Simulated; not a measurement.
A plane-wave DFT run (scalar-relativistic PAW potentials unless the input names others): input and command.

```yaml
crystal:
  lattice:
    - [-3.3035262119, 5.7218752431, 0.0]
    - [-3.3035262119, -5.7218752431, 0.0]
    - [0.0, 0.0, 10.8308181297]
  atoms:
    - { symbol: In, position: [0.0020886861, -0.0020886861, 0.9987569196] }
    - { symbol: In, position: [0.4958226277, -0.0020886861, 0.9987569196] }
    - { symbol: In, position: [0.0020886861, 0.5041773723, 0.9987569196] }
    - { symbol: In, position: [0.5, 0.5, 0.9949841345] }
    - { symbol: "N", position: [0.8333333333, 0.1666666667, 0.2305024033] }
    - { symbol: Ga, position: [0.3332176221, 0.1664352442, 0.2621646995] }
    - { symbol: Ga, position: [0.8335647558, 0.6667823779, 0.2621646995] }
    - { symbol: Ga, position: [0.3332176221, 0.6667823779, 0.2621646995] }
    - { symbol: Ga, position: [0.8333333333, 0.1666666667, 0.7350857938] }
    - { symbol: Ga, position: [0.3340116954, 0.1680233908, 0.7365492064] }
    - { symbol: Ga, position: [0.8319766092, 0.6659883046, 0.7365492064] }
    - { symbol: Ga, position: [0.3340116954, 0.6659883046, 0.7365492064] }
    - { symbol: Ga, position: [-0.0006664935, 0.0006664935, 0.4938404857] }
    - { symbol: Ga, position: [0.501332987, 0.0006664935, 0.4938404857] }
    - { symbol: Ga, position: [-0.0006664935, 0.498667013, 0.4938404857] }
    - { symbol: Ga, position: [0.5, 0.5, 0.4988412131] }
    - { symbol: "N", position: [0.8333333333, 0.1666666667, 0.1163185574] }
    - { symbol: "N", position: [0.3344216075, 0.168843215, 0.0791413486] }
    - { symbol: "N", position: [0.831156785, 0.6655783925, 0.0791413486] }
    - { symbol: "N", position: [0.3344216075, 0.6655783925, 0.0791413486] }
    - { symbol: "N", position: [0.8333333333, 0.1666666667, 0.5549946192] }
    - { symbol: "N", position: [0.3333780994, 0.1667561988, 0.557001244] }
    - { symbol: "N", position: [0.8332438012, 0.6666219006, 0.557001244] }
    - { symbol: "N", position: [0.3333780994, 0.6666219006, 0.557001244] }
    - { symbol: "N", position: [0.0108164223, -0.0108164223, 0.3163750793] }
    - { symbol: "N", position: [0.4783671555, -0.0108164223, 0.3163750793] }
    - { symbol: "N", position: [0.0108164223, 0.5216328445, 0.3163750793] }
    - { symbol: "N", position: [0.5, 0.5, 0.3163984842] }
    - { symbol: "N", position: [-0.0011550291, 0.0011550291, 0.7978597306] }
    - { symbol: "N", position: [0.5023100583, 0.0011550291, 0.7978597306] }
    - { symbol: "N", position: [-0.0011550291, 0.4976899417, 0.7978597306] }
    - { symbol: "N", position: [0.5, 0.5, 0.7950126533] }
  host:
    lattice:
      - [3.3035262119, 0.0, 0.0]
      - [-1.6517631059, 2.8609376216, 0.0]
      - [0.0, 0.0, 10.8308181297]
    atoms:
      - { symbol: In, position: [0.0, 0.0, 0.9983060653] }
      - { symbol: Ga, position: [0.6666666667, 0.3333333333, 0.2591845611] }
      - { symbol: Ga, position: [0.6666666667, 0.3333333333, 0.7380415982] }
      - { symbol: Ga, position: [0.0, 0.0, 0.4984914258] }
      - { symbol: "N", position: [0.6666666667, 0.3333333333, 0.079579219] }
      - { symbol: "N", position: [0.6666666667, 0.3333333333, 0.5560907957] }
      - { symbol: "N", position: [0.0, 0.0, 0.3166178554] }
      - { symbol: "N", position: [0.0, 0.0, 0.7954894794] }
basis:
  ecutwfc: 420
  xc_grid: 2
kpoints:
  mp_grid: { grid: [3, 3, 2], shift: [0.0, 0.0, 0.5] }
hamiltonian:
  xc: pbe
  dispersion: d3bjatm
scf:
  occupations: { method: gaussian, width: 0.01 }
  algorithm: density_mixing
output:
  forces: true
  eigenvalues: true
```

```bash
dft run input.yaml --threads 4 --pin off --max-ram 10240MiB --backend cpu --events-out ev --progress --plain --runs-dir out
```

Abridged log:
```
Basis set: ecut = 420 eV, 8005 PW (Γ), exchange–correlation on 90×90×150 points (8 copies of the dense FFT grid, shifted against one another)
Bands: 172, of which v1, the nominal top of the filled ones, is band 140 counted from 1 (139 counted from 0)
Symmetry: 6 space group operations
k-points: 4 of 18 (time reversal used)
SCF iter   1: F=—  HF=-70540.812112 eV  |F-HF|=—  |Δ(HF+E_count)|=         —  Δρ=9.96e-3  dr2=1.18e0  ethr=1.77e-3  ⟨swp⟩=6.0  Hψ=2907  notcnv=0  defer=10
SCF iter   2: F=—  HF=-70540.705596 eV  |F-HF|=—  |Δ(HF+E_count)|=   1.07e-1  Δρ=6.68e-3  dr2=2.60e-1  ethr=4.22e-4  ⟨swp⟩=2.0  Hψ=826  notcnv=0  defer=111
SCF iter   3: F=—  HF=-70540.674110 eV  |F-HF|=—  |Δ(HF+E_count)|=   3.15e-2  Δρ=2.28e-3  dr2=1.81e-2  ethr=9.28e-5  ⟨swp⟩=2.0  Hψ=790  notcnv=0  defer=71
automatic band count: iteration 3 solves 162 bands in place of 172: the levels show a gap, and the empty bands left out lie too high to hold charge; the band table lists the bands solved (type scf.n_extra_bands for more)
SCF iter   4: F=—  HF=-70540.674030 eV  |F-HF|=—  |Δ(HF+E_count)|=   7.95e-5  Δρ=1.92e-3  dr2=1.55e-2  ethr=6.45e-6  ⟨swp⟩=2.0  Hψ=1154  notcnv=0  defer=71
SCF iter   5: F=—  HF=-70540.673624 eV  |F-HF|=—  |Δ(HF+E_count)|=   4.06e-4  Δρ=1.62e-3  dr2=1.11e-2  ethr=5.53e-6  ⟨swp⟩=2.0  Hψ=1154  notcnv=0  defer=71
SCF iter   6: F=—  HF=-70540.673265 eV  |F-HF|=—  |Δ(HF+E_count)|=   3.59e-4  Δρ=1.36e-3  dr2=7.28e-3  ethr=3.95e-6  ⟨swp⟩=2.0  Hψ=1126  notcnv=0  defer=71
SCF iter   7: F=—  HF=-70540.672942 eV  |F-HF|=—  |Δ(HF+E_count)|=   3.23e-4  Δρ=1.12e-3  dr2=4.46e-3  ethr=2.60e-6  ⟨swp⟩=2.0  Hψ=1127  notcnv=0  defer=71
SCF iter   8: F=—  HF=-70540.672835 eV  |F-HF|=—  |Δ(HF+E_count)|=   1.06e-4  Δρ=9.41e-4  dr2=3.36e-3  ethr=1.59e-6  ⟨swp⟩=2.0  Hψ=639  notcnv=0  defer=71
   ...
SCF iter  15: F=—  HF=-70540.672279 eV  |F-HF|=—  |Δ(HF+E_count)|=   1.86e-5  Δρ=1.40e-4  dr2=1.20e-4  ethr=6.70e-8  ⟨swp⟩=2.0  Hψ=1110  notcnv=0  defer=71
SCF iter  16: F=—  HF=-70540.672275 eV  |F-HF|=—  |Δ(HF+E_count)|=   4.69e-6  Δρ=9.73e-5  dr2=5.43e-5  ethr=4.28e-8  ⟨swp⟩=2.0  Hψ=1111  notcnv=0  defer=71
SCF iter  17: F=—  HF=-70540.672120 eV  |F-HF|=—  |Δ(HF+E_count)|=   1.54e-4  Δρ=6.81e-5  dr2=2.36e-5  ethr=1.94e-8  ⟨swp⟩=2.0  Hψ=757  notcnv=0  defer=71
SCF iter  18: F=—  HF=-70540.672119 eV  |F-HF|=—  |Δ(HF+E_count)|=   9.03e-7  Δρ=4.68e-5  dr2=1.10e-5  ethr=8.41e-9  ⟨swp⟩=2.0  Hψ=1138  notcnv=0  defer=71
SCF iter  19: F=—  HF=-70540.672119 eV  |F-HF|=—  |Δ(HF+E_count)|=   1.13e-7  Δρ=2.13e-5  dr2=2.59e-6  ethr=3.93e-9  ⟨swp⟩=2.0  Hψ=1138  notcnv=0  defer=71
SCF iter  20: F=—  HF=-70540.672119 eV  |F-HF|=—  |Δ(HF+E_count)|=   1.68e-7  Δρ=1.41e-5  dr2=1.05e-6  ethr=9.26e-10  ⟨swp⟩=2.0  Hψ=1138  notcnv=0  defer=71
SCF iter  21: F=—  HF=-70540.672119 eV  |F-HF|=—  |Δ(HF+E_count)|=   1.53e-8  Δρ=8.72e-6  dr2=4.28e-7  ethr=3.76e-10  ⟨swp⟩=2.0  Hψ=592  notcnv=0  defer=71
SCF iter  22: F=-70540.672119 eV  HF=-70540.672119 eV  |F-HF|=2.48e-8  |Δ(HF+E_count)|=   3.16e-8  Δρ=2.32e-6  dr2=3.32e-8  ethr=3.57e-11  ⟨swp⟩=10.0  Hψ=2931  notcnv=0
SCF 1 converged in 22 iterations: F = -70540.672119 eV  dr2 = 3.32e-8
SCF converged after 22 iterations
Free energy (F): -70540.672119 eV
Harris-Foulkes:  -70540.672119 eV  (|F-HF|=2.48e-8)
Internal energy: -70540.670865 eV  (E = F + TS)
E sigma→0 (E₀):  -70540.671492 eV
Entropy (-TS):   -0.001254 eV (-0.039 meV/atom)
Fermi energy:    10.124684 eV
  E_disp       = -7.095083  (pairwise vdW)
--- Forces (eV/Å), atoms counted from 1 ---
  atom   1  In     0.00000000     0.00851417    -0.00992406
  atom   2  In     0.00737349    -0.00425708    -0.00992406
  atom   3  In    -0.00737349    -0.00425708    -0.00992406
  atom   4  In     0.00000000     0.00000000     0.00272495
  atom   5  N      0.00000000     0.00000000    -0.01636871
  atom   6  Ga    -0.00570480    -0.00329367     0.00193572
  atom   7  Ga     0.00570480    -0.00329367     0.00193572
  atom   8  Ga     0.00000000     0.00658734     0.00193572
  atom   9  Ga     0.00000000     0.00000000    -0.01096362
  atom  10  Ga    -0.00483513    -0.00279156    -0.00613159
  atom  11  Ga     0.00483513    -0.00279156    -0.00613159
  atom  12  Ga     0.00000000     0.00558313    -0.00613159
  atom  13  Ga     0.00000000    -0.00910306     0.00147676
  atom  14  Ga    -0.00788349     0.00455153     0.00147676
  atom  15  Ga     0.00788349     0.00455153     0.00147676
  atom  16  Ga     0.00000000     0.00000000    -0.00292293
  atom  17  N      0.00000000     0.00000000     0.02291765
  atom  18  N     -0.00239644    -0.00138359     0.00749865
  atom  19  N      0.00239644    -0.00138359     0.00749865
  atom  20  N      0.00000000     0.00276717     0.00749865
  atom  21  N      0.00000000     0.00000000     0.00292056
  atom  22  N      0.00123562     0.00071338     0.00231486
  atom  23  N     -0.00123562     0.00071338     0.00231486
  atom  24  N      0.00000000    -0.00142677     0.00231486
  atom  25  N      0.00000000     0.01267943     0.00131500
  atom  26  N      0.01098071    -0.00633971     0.00131500
  atom  27  N     -0.01098071    -0.00633971     0.00131500
  atom  28  N      0.00000000     0.00000000     0.00438240
  atom  29  N      0.00000000    -0.00238492     0.00234694
  atom  30  N     -0.00206540     0.00119246     0.00234694
  atom  31  N      0.00206540     0.00119246     0.00234694
  atom  32  N      0.00000000     0.00000000    -0.00505846
```

Apart from outputs, empty bands and the relaxation, which only the reference makes, the input differs from a reference run on usual settings in scf.algorithm: not typed → "density_mixing"; hamiltonian.dispersion: not typed → "d3bjatm". The reference, at the same geometry, ended its own course with largest force 0.017 eV/Å, no gap on the mesh. This run converged in 22 SCF iterations with an energy at zero smearing 222 meV/atom below the reference's (the Hamiltonian itself differs), largest force 0.023 eV/Å, no gap on the mesh.

It took 8.5 s on 4 threads of Intel(R) Xeon(R) 6975P-C (Granite Rapids), on a shared host, peak memory 1.6 GiB.